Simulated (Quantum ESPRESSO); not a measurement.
Runs of Quantum ESPRESSO 7.5 on Te2Pd (Merenskyite). It takes space group P-3m1 (No. 164, trigonal). Conventional cell: a = 4.037 Å, b = 4.037 Å, c = 5.126 Å, α = 90.00°, β = 90.00°, γ = 120.00°. Te (site symmetry 3m) is surrounded by 3 Pd at 2.66 Å. Around Pd (site symmetry -3m) lie 6 Te at 2.66 Å. 

```csv
U,gap on the mesh (eV),pressure (GPa),largest force (eV/Å)
Pd d U = 6 eV,none,2.5,0.84
Pd d U = 4 eV,none,2.8,0.84
Pd d U = 8 eV,none,(b),0.85
Pd d U = 2 eV,none,(a),0.86
Pd d U = 5 eV,none,2.6,0.84
```

Alike in all rows: task single point; level PBEsol+U; potentials or basis SSSP 1.3 efficiency PBE; no spin polarisation; cell as given; k mesh 8 × 8 × 5; cutoff (eV) 816; smearing fermi-dirac 0.05 eV.

Problem. Fill in the values left out.

Solution. (a) 3.1; (b) 2.3.

Caveats: the potentials were made for another functional, which shifts forces and pressure; the cell's inner coordinates are idealised or old, which leaves forces on the atoms; U without spin polarisation on a metal has little footing; the U is typed as a test and isn't derived for this compound.

A k mesh can miss the band edges, and the runs leave out spin-orbit coupling on Pd, Te.

A gap of «none» marks a metal or a gap under the smearing width.

Cost: 5 timed runs behind this (PBEsol+U single point; inputs of 3 atoms) took 61 to 71 s of wall time each (median 65 s), on one thread of Arm Neoverse V2. The hosts were shared, so the times are rough.
